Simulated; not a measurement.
## HgF: pressure against volume

HgF, I4/mmm, a = 3.749 Å, c = 10.945 Å. The structure is a COD entry; whether it is the stable form wasn't checked. The program: PBE+D3(BJ), PAW, 420 eV, Γ-centred 10×10×10 mesh on 4 atoms, Gaussian smearing 0.02 eV; no spin polarisation. Shape and atoms are relaxed at each volume; pressure is positive in compression.

```tsv
V (Å³/atom)	P (GPa)
16.925	?
17.502	3.75
18.079	2.22
18.656	0.99
19.233	0.02
19.810	-0.80
20.387	-1.37
21.157	-1.89
```

**Question.** Take V0 = 19.233 Å³/atom, count pressures from its P0 = 0.02 GPa, fit the third-order Birch–Murnaghan form to the other rows, and predict the missing pressure.

**Answer.** With the Eulerian strain f = ½[(V0/V)^(2/3) − 1] and y = (P − P0)/[3f(1 + 2f)^(5/2)], the form is the line y = B0 + 1.5 B0 (B0′ − 4) f. Rows (f, y): 0.03245, 32.7; 0.02106, 31.4; 0.01026, 30.0; -0.00976, 29.4; -0.01905, 26.8; -0.03079, 24.2. Means f = 0.0006950, y = 29.083; Σ(Δf)² = 0.003005, ΣΔfΔy = 0.3663; the slope is their ratio. y = 29.00 + 121.9 f GPa, so B0 = 29.0 GPa and B0′ = 4 + 2 × (121.9)/(3 × 29.00) = 6.80. At V = 16.925, f = 0.04448, y = 34.42 and P = 5.70 GPa. The run gave 5.66 GPa, so the fit is 0.04 GPa too high, within twice the rms miss on the fitted rows (0.04 GPa).

Spin–orbit coupling is left out, which can shift energies with elements as heavy as these.

Wall times with 4 atoms in the input, where recorded: PBE+D3(BJ) fixed-volume relaxation (7 runs), 60 s to 1.8 min each; PBE+D3(BJ) cell relaxation, 93 s. They ran on one thread of Arm Neoverse V1. The times give a sense of scale, and aren't a controlled comparison. The hosts were shared, and the program was a development build.
